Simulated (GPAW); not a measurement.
Sn:

```xyz
1
Lattice="-1.8947 1.8947 1.8947 1.8947 -1.8947 1.8947 1.8947 1.8947 -1.8947" Properties=species:S:1:pos:R:3 pbc="T T T"
Sn    0.0000    0.0000    0.0000
```

This isn't the form of Sn at room conditions, which is tetragonal (white tin).

- Program: GPAW 26.7.0
- Task: relaxation of cell and atoms
- Functional: PBEsol
- Potentials or basis: PAW data sets generated in the run's folder for this functional
- Cutoff: 600 eV
- Basis: pw
- k mesh: 10 × 10 × 10
- Occupations: fermi-dirac, width 0.05 eV
- Spin: no spin polarisation

At the start: pressure -2.4 GPa; volume 27.20 Å³/atom.

Q: Where does the relaxation end?

A: Over 4 steps the energy falls by 11.0 meV/atom and the volume is 25.85 Å³/atom (-5.0 %); space group Im-3m (No. 229, to 0.05 Å).

The path:
```
step  energy change (eV)  largest force (eV/Å)  pressure (GPa)  volume (Å³)
   1              0.0000                0.0000           -2.41        27.20
   2             -0.0061                0.0000           -1.66        26.73
   3             -0.0110                0.0000            0.16        25.77
   4             -0.0110                0.0000           -0.01        25.85
```

Final structure:
```
Sn
1.0
    -1.86271    1.86271    1.86271
     1.86271   -1.86271    1.86271
     1.86271    1.86271   -1.86271
Sn
1
Cartesian
  0.0000 0.0000 0.0000
```

Caveat: the real-space grid changes only in steps as the cell moves.

The PBEsol cell relaxation behind this took 27 s of wall time on one thread of Arm Neoverse V2. The host was shared with other jobs, which can slow a run.
